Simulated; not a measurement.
## EuMg (Pm-3m): U = 2 eV on Eu f

Level of theory: DFT, PBE+U, PAW with the program's default frozen-core files, scalar-relativistic.

Command: `dft run input.yaml --threads 1 --pin off --max-ram 3072MiB --backend cpu --events-out ev --progress --plain --runs-dir out`

```yaml
crystal:
  lattice:
    - [4.04133276, 0.0, 0.0]
    - [0.0, 4.04133276, 0.0]
    - [0.0, 0.0, 4.04133276]
  atoms:
    - { symbol: Eu, position: [0.5, 0.5, 0.5], spin: 7.0 }
    - { symbol: Mg, position: [0.0, 0.0, 0.0] }
magnetization:
  spin_polarized: true
kpoints:
  mp_grid: { grid: [8, 8, 8] }
scf:
  occupations: { method: fermi_dirac, width: 0.05 }
hamiltonian:
  xc: pbe
  pseudopotentials: { kind: paw }
  hubbard: { sites: [{ species: Eu, l: f, u_eff: 2 }] }
output:
  forces: true
  stress: true
  eigenvalues: true
  hubbard: { sites: [{ species: Eu, l: f }] }
  populations: true
```

Log:

```
Eu: projections on atomic orbitals take those of the free atom [Kr 4d10] 4f7 5s2 5p6 5d0 6s2, of charge +0.00 (hamiltonian.pseudopotentials.projection_atoms); the dataset's partial waves leave at most 1.0e-3 of an orbital's norm unspanned inside its sphere
Mg: projections on atomic orbitals take those of the free atom [He] 2s2 2p6 3s2, of charge +0.00 (hamiltonian.pseudopotentials.projection_atoms); the dataset's partial waves leave at most 2.0e-8 of an orbital's norm unspanned inside its sphere
Engine: dft
Pseudopotentials: kind: paw
Pseudopotential: Eu, paw, valence charge 17, recommended cutoff 420 eV (normal), Eu.paw
Pseudopotential: Mg, paw, valence charge 10, recommended cutoff 420 eV (normal), Mg.paw
Functional definition: PBE
  parameter kappa = 0.804
  parameter beta = 0.06672455060314922
  exchange = pbe_x(kappa = kappa, mu = beta*pi^2/3)
  correlation = pbe_c(beta = beta)
Crystal: 2 atoms, lattice volume = 66.005 Å³
Basis set: ecut = 420 eV, 1309 PW (Γ), exchange–correlation on 60×60×60 points (8 copies of the dense FFT grid, shifted against one another)
Bands: 24, of which v1, the nominal top of the filled ones, is band 14 counted from 1 (13 counted from 0)
Symmetry: 48 space group operations
Space group: Pm-3m (ITA 221), of the structure as read, at distance tolerance 4.0e-5 Å
Magnetic group: BNS 221.92 (UNI 1594), of the structure as read, at distance tolerance 4.0e-5 Å
k-points: 35 of 512
Non-local potential: Eu, projectors of the file, l = 0: 3, l = 1: 2, l = 2: 2, l = 3: 3
Non-local potential: Mg, projectors of the file, l = 0: 3, l = 1: 2, l = 2: 1
PAW form: soft (Blöchl's): semilocal exchange-correlation on the pseudo side does not see the compensation charge
PAW one-centre angular grid: Eu, 590 points (default); XC on 64 Gauss nodes
PAW one-centre angular grid: Mg, 110 points (default); XC on 64 Gauss nodes
Initial density: superposition of atomic densities (chi_scale 0.1, normalization cell)
Initial wavefunctions: pseudopotential atomic-orbital guess
Functional: x = pbe(κ = 0.804, μ = 0.2195149727645171), c = pbe(β = 0.06672455060314922)
SCF iter   1: F=—  HF=-10689.174678 eV  |F-HF|=—  |Δ(HF+E_count)|=         —  Δρ=3.50e-2 (↑3.50e-2 ↓2.81e-2)  dr2=8.55e-1  dr2_m=4.08e-1  M=7.064 μB ∫|m|=7.064 μB  β_m=0.30  ethr=3.10e-3  ⟨swp⟩=5.9  Hψ=7456  notcnv=0  defer=19
preconditioner: auto → Kerker (q_TF=auto, 2.351 Å⁻¹)  [metal: Δε(μ)=0.001 eV  Ē_g=6.506 eV  σ=0.050 eV  W_gap=0.01  n_scr=18 (ndim 8)  ℏωp=15.2 eV  f_vac=0.000  D(μ)=2.48/eV (n_scr^D=18)]
spin=Collinear: Kerker preconditioning applied to the charge; magnetization (m = ρ↑ − ρ↓) channel mixes plain (no charge-response kernel on spin).
[...]
Initial density: handed on by an earlier stage of this run
[...]
iteration 1: the SCF starts in the orbital order of the open f shells that the search before it chose, by its bands or by converging an SCF in each of two, with that order's moments; no other order was found more than 0.2 meV higher (one found slightly lower counts as degenerate)
[...]
SCF iter   3: F=—  HF=-10690.375528 eV  |F-HF|=—  |Δ(HF+E_count)|=   1.90e-4  Δρ=9.70e-5 (↑9.70e-5 ↓7.53e-5)  dr2=8.61e-6  dr2_m=3.22e-6  M=7.284 μB ∫|m|=7.284 μB  β_m=0.29  ethr=2.83e-7  ⟨swp⟩=2.0  Hψ=2829  notcnv=0
SCF iter   4: F=—  HF=-10690.375525 eV  |F-HF|=—  |Δ(HF+E_count)|=   3.27e-6  Δρ=5.99e-5 (↑4.45e-5 ↓5.99e-5)  dr2=8.88e-6  dr2_m=8.05e-7  M=7.284 μB ∫|m|=7.284 μB  β_m=0.64  ethr=3.19e-8  ⟨swp⟩=1.5  Hψ=1946  notcnv=0
[...]
  E_xc         = -204.300726
  E_vxc        = -237.748488  (∫ρ·V_xc dr)
  E_hubbard    = 0.072707  (on-site DFT+U / exact-exchange correction)
  E_vhub       = -6.792116  (the Hubbard potential's part of the band-sum identity)
  E_paw        = -6682.517886  (= ΣΔE_a)
  E_vpaw       = -253.462578  (= ΣTr[D̂ρ^β])
  E_aug_tail   = -0.000002  (compensation charges beyond the density's cutoff)
  E_ewald      = -2452.061893
  E_smearing   = -0.015600  (= −TS)
  E_closure    = 0.000000  (closes the sum)
  Σ components = -10690.375523   (vs F -10690.375523, Δ=0.00e0)
--- Forces (eV/Å), atoms counted from 1 ---
  atom   1  Eu     0.00000000     0.00000000     0.00000000
  atom   2  Mg    -0.00000000    -0.00000000     0.00000000
  max |Σ_I F_I| component: 1.45e-29 eV/Å
--- Stress (GPa, compression-positive) ---
        0.089636      -0.000000       0.000000
       -0.000000       0.089636       0.000000
        0.000000       0.000000       0.089636
  P = ⅓ Tr σ = 0.0896 GPa (0.896 kbar)
--- Band table (eV; the first three rows and the last of 70) ---
  k-point 0 ↑: bands = ["-68.2656", "-35.0212", "-35.0212", "-35.0212", "-33.5359", "-12.2792", "-12.2792", "-12.2792", "2.3643", "6.7214", "6.7214", "6.7214", "6.7569", "6.7569", "6.7569", "6.7820", "7.7009", "7.7009", "11.5384", "11.5384", "11.5384", "11.7638", "11.7638", "11.7638"]
  k-point 1 ↑: bands = ["-68.2656", "-35.0214", "-35.0212", "-35.0212", "-33.5349", "-12.3068", "-12.2768", "-12.2768", "2.5459", "6.7039", "6.7288", "6.7288", "6.7405", "6.7620", "6.7620", "6.7786", "7.6217", "7.8008", "10.7269", "10.7269", "11.3431", "11.5831", "12.6381", "12.6381"]
  k-point 2 ↑: bands = ["-68.2657", "-35.0217", "-35.0212", "-35.0212", "-33.5324", "-12.3726", "-12.2710", "-12.2710", "3.0676", "6.6383", "6.7087", "6.7413", "6.7413", "6.7702", "6.7818", "6.7818", "7.1335", "8.0574", "9.9743", "9.9743", "11.2469", "11.6955", "13.6072", "13.6072"]
  k-point 34 ↓: bands = ["-68.2628", "-35.0194", "-35.0194", "-35.0194", "-30.3776", "-10.0892", "-10.0892", "-10.0892", "6.9805", "6.9805", "6.9805", "8.4499", "11.5956", "11.5956", "11.5956", "13.5054", "13.5054", "13.5054", "13.5193", "13.5193", "13.5193", "13.7110", "14.4212", "14.4212"]
Occupation matrices written to <dir>
--- Löwdin populations: 2 sites ---
  site symbol       q [e]    m [muB]
     0     Eu     17.7950     7.2608
     1     Mg      8.9671    -0.0146
  spilling = 0.008810 (of n_electrons = 27.000000)
--- Occupation matrices: 1 shell (run DFT+U table (all-electron-ortho-atomic); ε = 3.49e-3) ---
  Eu0 f_4F: site group Oh (m-3m)
  Eu0 f_4F up     Tr n = 6.9321  λ = 0.985 0.985 0.985 0.994 0.994 0.994 0.995  [3× z(x2-y2) 0.33 (T2u 1.00) T2u(1.00) | 4× z3 0.25 (T1u 0.75) T1u(0.75)]
  Eu0 f_4F dn     Tr n = 0.0056  λ = 0.001 0.001 0.001 0.001 0.001 0.001 0.001  [7× z3 0.14 (T1u 0.43) T1u(0.43)]
  Tr n, λ and their labels are of the run-group-symmetrised matrices; stabiliser: 48 of 96 elements of G0×{1,Θ} (closed), max defect 3.8e-15 at τ = 7.4e-4
```

populations.tsv:

```
# site	symbol	l	j	q_up	q_dn
# orbitals = lowdin
# n_electrons = 27.000000
# spilling = 0.008810
# projection_atom_Eu: [Kr 4d10] 4f7 5s2 5p6 5d0 6s2
# projection_atom_Mg: [He] 2s2 2p6 3s2
0	Eu	0_5S	-	0.980082	0.982364
0	Eu	0_6S	-	0.478328	0.445339
0	Eu	1_5P	-	2.992386	2.985610
0	Eu	2_5D	-	1.141383	0.847528
0	Eu	3_4F	-	6.935717	0.006270
1	Mg	0_2S	-	0.995998	0.995802
1	Mg	0_3S	-	0.480377	0.495234
1	Mg	1_2P	-	2.999878	2.999837
```

Site moments (μB): Eu1 6.97, Mg2 0.05. Cell moment 7.28 μB.

The magnetic group in the log treats spin as a scalar label, without spin–orbit coupling.

Spin–orbit coupling is left out although heavy atoms are present. In at least one run the program's final test of stability wasn't made or came to no verdict. With open f shells a run can end in a state that isn't the lowest. None of this fixes the real material's magnetic order: only patterns that fit the cell were computed, at zero temperature, with a functional that can overstate moments.

It took 9.5 s on 1 thread of Intel(R) Xeon(R) 6975P-C (Granite Rapids), on a shared host, peak memory 0.5 GiB.
